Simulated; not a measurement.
**From barrier to diffusion: Sb in Al₂Pt**

All numbers below come from DFT PBE, scalar-relativistic, plane waves, PAW. Settings: 420 eV cutoff, 3×3×3 k-mesh, Gaussian smearing of 0.10 eV, no spin polarisation.

Host crystal, relaxed:

```
CELL_PARAMETERS angstrom
0.00000 2.97320 2.97320
2.97320 0.00000 2.97320
2.97320 2.97320 0.00000
ATOMIC_POSITIONS crystal
Al 0.25000 0.25000 0.25000
Al 0.75000 0.75000 0.75000
Pt 0.00000 0.00000 0.00000
```

In a supercell of 24 host sites, Sb trades places with a neighbouring Al vacancy, moving 2.79 Å. Climbing-image nudged elastic band at fixed cell; the order of the saddle wasn't checked, and the small cell leaves errors of about a tenth of an eV.

A cell with an odd number of electrons and no spin polarisation is a metal by construction and may be lower with spin. Spin-orbit coupling is left out, which matters for the bands and energies of heavy elements.

```tsv
image	path (Å)	E − E(0) (eV)
0	0.00	0.000
1	0.60	0.201
2	1.20	0.830
3	1.80	1.403
4	2.40	0.830
5	3.00	0.201
6	3.60	0.000
```

What are the barriers forward and back, and what attempt frequency does the shape suggest?

Forward 1.40 eV, back 1.40 eV, the ends being level. For a sinusoidal profile E_b sin²(πx/l), with the Sb atom alone moving, ν = (1/l)√(E_b/2m) = 2.7×10¹² s⁻¹, within an order of magnitude of the customary 10¹³ s⁻¹; a true prefactor needs the vibrations at the minimum and at the saddle.

With ν = 10¹³ s⁻¹, how often does the exchange happen at 300, 600 and 1000 K once atom and vacancy are neighbours, taking the host as solid throughout? Does that give the diffusivity?

k = ν exp(−E_b/k_BT):
| T (K) | k (1/s) | wait (s) |
| --- | --- | --- |
| 300 | 2.7×10⁻¹¹ | 3.7×10¹⁰ |
| 600 | 16 | 0.061 |
| 1000 | 8.5×10⁵ | 1.2×10⁻⁶ |

No. The atom can jump only when a vacancy is beside it, so where vacancies are thermal the activation energy of diffusion adds the vacancy's formation energy less any binding to Sb; where doping, quenching or off-stoichiometry fixes their number, it doesn't. And repeated exchanges only swap the two back and forth: Sb gets on when the vacancy moves round it by other jumps, which the correlation factor counts. An error of 0.1 eV in the barrier changes k by a factor of 48 at 300 K and 3.2 at 1000 K.

Cost: 1 run of about 33 core-minutes, on Arm Neoverse V2 (shared hosts).